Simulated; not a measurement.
## Does relaxation matter for the field gradients of CaF2 with yttrium replacing Ca?

Start: a supercell of CaF2 (fluorite type, Fm-3m) built from a refined structure from the COD, with all atoms left at the host's positions.

Space group Fm-3m (No. 225); a = 10.9240 Å.

| site | Wyckoff | site symmetry | x | y | z |
| --- | --- | --- | --- | --- | --- |
| Y | 4a | m-3m | 0.0000 | 0.0000 | 0.0000 |
| Ca2 | 24d | m.mm | 0.2500 | 0.2500 | 0.0000 |
| Ca8 | 4b | m-3m | 0.5000 | 0.5000 | 0.5000 |
| F9 | 32f | .3m | 0.1250 | 0.1250 | 0.1250 |
| F12 | 32f | .3m | 0.6250 | 0.3750 | 0.3750 |

One atom of each set is listed; the run and its k-mesh use a cell of 24 atoms with edges of 7.72, 7.72, 7.72 Å.

Method: Kohn–Sham DFT, PBE, plane waves and PAW, scalar-relativistic, 420 eV cutoff, Γ-centred 3×3×3 k-points, Fermi–Dirac smearing 0.01 eV, cell charge +1.

The largest force at the start is 0.85 eV/Å. Relaxing the ions at fixed cell moves them by 0.081 Å at most (atom 10, F) and 0.052 Å rms.

| site | moved (Å) | first shell before | first shell after | V_zz before (10²¹ V/m²) | η before |
| --- | --- | --- | --- | --- | --- |
| Y | 0.000 | 8 F at 2.37 Å | 8 F at 2.28 Å | 0.00 | – |
| Ca2 | 0.000 | 8 F at 2.37 Å | 8 F at 2.35–2.39 Å | 0.76 | 0.89 |
| F9 | 0.081 | 1 Y at 2.37 Å, 3 Ca at 2.37 Å | 1 Y at 2.28 Å, 3 Ca at 2.39 Å | 1.86 | 0.00 |
| F12 | 0.040 | 4 Ca at 2.37 Å | 4 Ca at 2.35–2.41 Å | -0.15 | 0.00 |

Task: How do the gradients change?

Result: 

```
site  V_zz after  η after  change of V_zz
   Y        0.00        –            0.00
 Ca2       -0.85     0.73               –
  F9        1.31     0.00           -0.55
 F12        0.15     0.00           +0.30
```

The largest change of V_zz along a kept axis is on F9, from 1.86 to 1.31. In per cent, |V_zz| changes by -30 on F (all sites that start above 0.5, bar those whose gradient vanishes or changes sign or whose main axis turns by over 40°). V_zz changes sign on F12 (same axis). On Ca2 the largest principal value lies along another axis in the second run, so the two V_zz can't be compared directly. Other sites without a gradient aren't listed.

The defect repeats with the cell of 24 atoms, so it feels its images: sites between two images don't show the values beside a lone defect, and zeros or small values of η there can come from the images' arrangement. A uniform background compensates the cell's charge. Without spin–orbit coupling (the program notes it for Y) the gradients can shift by some per cent, and by up to a factor of two, as the program warns.
Before: The neighbours have not yet relaxed around the defect (largest force 0.85 eV/Å), so a real crystal will differ.
After: The relaxation keeps the site symmetry m-3m of the start, so the impurity can't leave its site; a start off the site could end lower.

Of two timed runs behind this (inputs of 24 atoms), the shorter took 24 s of wall time and the longer 47 s, on one thread of Arm Neoverse V1. Launch command: `dft run input.yaml --threads 1 --pin off --max-ram 2560MiB --backend cpu --events-out ev --progress --plain --runs-dir out`. The machines were shared with other jobs. The program was a development build.
